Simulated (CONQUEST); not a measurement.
Crystal: MoP.

```
Mo P
1.0
     3.19100    0.00000    0.00000
     0.00000    3.22300    0.00000
     0.00000    0.00000    5.58240
Mo P
2 2
Direct
  0.00142 0.00824 0.00214
  0.00142 0.50824 0.50214
  0.49012 0.01265 0.33871
  0.49012 0.51265 0.83871
```

The cell isn't the ideal one: atoms moved at random, drawn with an rms of 0.05 Å.

Base run:

```yaml
Program: CONQUEST 1.3
Functional: PBE
Potentials_or_basis: PseudoDojo NC PBE, DZP, multi-site functions of range 10 bohr, grid cutoff 120 Ha
k_mesh: 8 × 8 × 5
Occupations: fermi-dirac, width 0.05 eV
Spin: no spin polarisation
```

Its results: band gap on the k mesh none (metal or under the smearing width); pressure 6.6 GPa; largest force 0.660 eV/Å.

**Question.** The run is repeated on the same cell with these changes: potentials or basis from PseudoDojo NC PBE, DZP, multi-site functions of range 10 bohr, grid cutoff 120 Ha to PseudoDojo NC PBE, SZP, grid cutoff 120 Ha. What comes out?

**Answer.** Band gap on the k mesh none (metal or under the smearing width); pressure 9.0 GPa; largest force 0.696 eV/Å.

Caveats: the basis of atomic orbitals isn't converged, which shifts pressures, moduli and gaps; multi-site functions contract the basis, which raises the energy a little and makes forces and stress less exact (some runs); the atomic basis is small (some runs).

Of two timed runs behind this (PBE single point), the shorter took 50 s of wall time and the longer 4.1 min, on one thread of Intel Xeon Platinum 8488C (Sapphire Rapids). Launch command: `OMP_NUM_THREADS=1 Conquest`. The hosts were shared, so the times are rough.
